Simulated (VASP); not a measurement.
BaO2:

```
CELL_PARAMETERS angstrom
-1.90080 1.90080 3.38930
1.90080 -1.90080 3.38930
1.90080 1.90080 -3.38930
ATOMIC_POSITIONS crystal
Ba 0.00000 0.00000 0.00000
O 0.60930 0.60930 0.00000
O 0.39070 0.39070 0.00000
```

- Program: VASP 6.6.1
- Task: relaxation of cell and atoms
- Functional: BLYP
- Dispersion: D4
- Potentials or basis: VASP PAW PBE potentials, release 64 (Ba_sv, O)
- Cutoff: 600 eV
- k mesh: 10 × 10 × 10
- Occupations: fermi-dirac, width 0.05 eV
- Spin: no spin polarisation

At the start: pressure 6.2 GPa; volume 16.33 Å³/atom.

**Question.** How do energy, volume and symmetry change on relaxing?

**Answer.** Over 10 steps the energy falls by 22.2 meV/atom and the volume is 17.44 Å³/atom (+6.8 %); space group I4/mmm (No. 139, to 0.05 Å).

The path:
```csv
step,energy change (eV),largest force (eV/Å),pressure (GPa),volume (Å³)
1,0.0000,0.8380,6.23,48.98
2,0.0223,1.5607,-3.26,53.61
3,-0.0531,0.4629,1.39,50.96
4,-0.0661,0.0179,-0.32,52.56
5,-0.0663,0.0665,-0.16,52.39
6,-0.0665,0.0335,0.14,52.25
7,-0.0665,0.0180,0.09,52.27
8,-0.0667,0.0087,0.08,52.27
9,-0.0667,0.0149,0.07,52.27
10,-0.0667,0.0008,0.02,52.32
```

Final structure:
```
CELL_PARAMETERS angstrom
-1.93734 1.93734 3.48501
1.93734 -1.93734 3.48501
1.93734 1.93734 -3.48501
ATOMIC_POSITIONS crystal
Ba 0.00000 0.00000 0.00000
O 0.60964 0.60964 0.00000
O 0.39036 0.39036 0.00000
```

Caveat: the PAW data sets were made with another functional, which shifts forces and pressure a little.

Timing: the BLYP+D4 cell relaxation behind this (3 atoms in its input) took 7.7 min of wall time on one MPI rank of Intel Xeon Platinum 8488C (Sapphire Rapids). Launch command: `mpirun -np 1 vasp_std > vasp.out`. The host was shared, so the time is rough.
